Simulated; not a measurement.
The system is SrFeO3.

```xyz
5
Lattice="3.8288 0.0000 0.0000 0.0000 3.8288 0.0000 0.0000 0.0000 3.8288" Properties=species:S:1:pos:R:3 pbc="T T T"
Sr    0.0000    0.0000    0.0000
Fe    1.9144    1.9144    1.9144
O     1.9144    1.9144    0.0000
O     1.9144    0.0000    1.9144
O     0.0000    1.9144    1.9144
```

The cell is a database's computed one.

Base run:

| Item | Value |
| --- | --- |
| Program | unnamed code |
| Functional | PBEsol |
| Potentials or basis | built-in PAW |
| Cutoff | 420 eV (not typed: the program's choice for these potentials) |
| k mesh | 5 × 5 × 5 |
| Occupations | fermi-dirac, width 0.05 eV |
| Spin | collinear spin, ferromagnetic start |
| Starting moments | [0.0, 3.0, 0.0, 0.0, 0.0] μB |
| Hubbard terms | Fe d U = 2 eV |

Its results: band gap on the k mesh none (metal or under the smearing width); pressure -2.5 GPa; net moment 3.76 μB per cell; site moments Sr +0.01; Fe +3.02; O +0.13 μB.

**Question.** The run is repeated on the same cell with these changes: hubbard terms from Fe d U = 2 eV to none; hubbard projectors from ortho-atomic (the default) to none. What comes out?

**Answer.** Band gap on the k mesh none (metal or under the smearing width); pressure -7.1 GPa; net moment 3.10 μB per cell; site moments Sr +0.01; Fe +2.44; O +0.12 μB.

Caveats: a cell with one magnetic atom can't hold antiferromagnetic order, which such compounds often take; the PAW data sets come from PBE, with cores solved anew for the run's functional, which leaves a small shift of forces and pressure; the magnetic or orbital state may not be the lowest (some runs); semilocal functionals often make such compounds metallic where correlation or magnetic order opens a gap, which also shifts bond lengths (some runs).

Wall time of the runs with 5 atoms in the input: PBEsol single point, 2.1 s; PBEsol+U single point, 28 s. They ran on 2 threads of Intel Xeon Platinum 8259CL (Skylake/Cascade Lake). Launch command: `dft run input.yaml --threads 2 --pin off --max-ram 5632MiB --backend cpu --events-out ev --progress --plain --runs-dir out`. The times give a sense of scale, and aren't a controlled comparison. The hosts were shared, so the times are rough. The program was a development build.
